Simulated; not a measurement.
## Quadrupolar parameters in WO3

The cell is a structure deposited in the COD, ions relaxed with PBE at fixed cell.

Space group P4/ncc:1 (No. 130); a = 5.2885, c = 7.8626 Å.

```csv
site,Wyckoff,site symmetry,x,y,z
W,4c,4..,0.5000,0.0000,0.2818
O5,8f,..2,0.2117,0.7883,0.2500
O13,4c,4..,0.5000,0.0000,0.0056
```

One atom of each set is listed.

The numbers come from a DFT calculation (r2SCAN, plane waves and PAW, scalar-relativistic, 500 eV cutoff, Γ-centred 5×5×3 k-points, Fermi–Dirac smearing 0.02 eV).

Conventions: |V_zz| ≥ |V_yy| ≥ |V_xx|, η = (V_xx − V_yy)/V_zz, C_Q = eQV_zz/h.

¹⁷O: I = 5/2, Q = -25.58 mb. Q values from Pyykkö, Mol. Phys. 116, 1328 (2018).

Q: What field gradients does the calculation give at each kind of site?

A: 

| site | atoms | first shell | V_xx, V_yy, V_zz (10²¹ V/m²) | η | C_Q (MHz) |
| --- | --- | --- | --- | --- | --- |
| W | 4 | 6 O at 1.76–2.17 Å | -7.98, -7.98, 15.96 | 0.00 | – |
| O5 | 8 | 2 W at 1.91 Å, angle 163° | -1.52, -3.40, 4.93 | 0.38 | -3.05 |
| O13 | 4 | 2 W at 1.76–2.17 Å, angle 180° | -0.96, -0.96, 1.92 | 0.00 | -1.19 |

An axis of threefold or higher order runs through W and O13, so V_zz lies along it and η is zero. At O5 V_zz points along the line of its two bonds (within 12°).

W has no stable isotope with a ground-state quadrupole moment in the table, so no C_Q is given.

The largest force is 0.5 eV/Å, so the atoms aren't at the calculated equilibrium and relaxing them would move these values. Without spin–orbit coupling the gradients at and beside W can be off by some per cent, at some sites by more.

Cost: the run behind this (16 atoms in its input) took 15 s (wall time) on 4 threads of Intel Xeon Platinum 8259CL (Skylake/Cascade Lake), with a peak memory of 1.3 GiB. Command: `dft run input.yaml --threads 4 --pin off --max-ram 8192MiB --backend cpu --events-out ev --progress --plain --runs-dir out`. The host was shared, so the time is rough. The program was a development build.
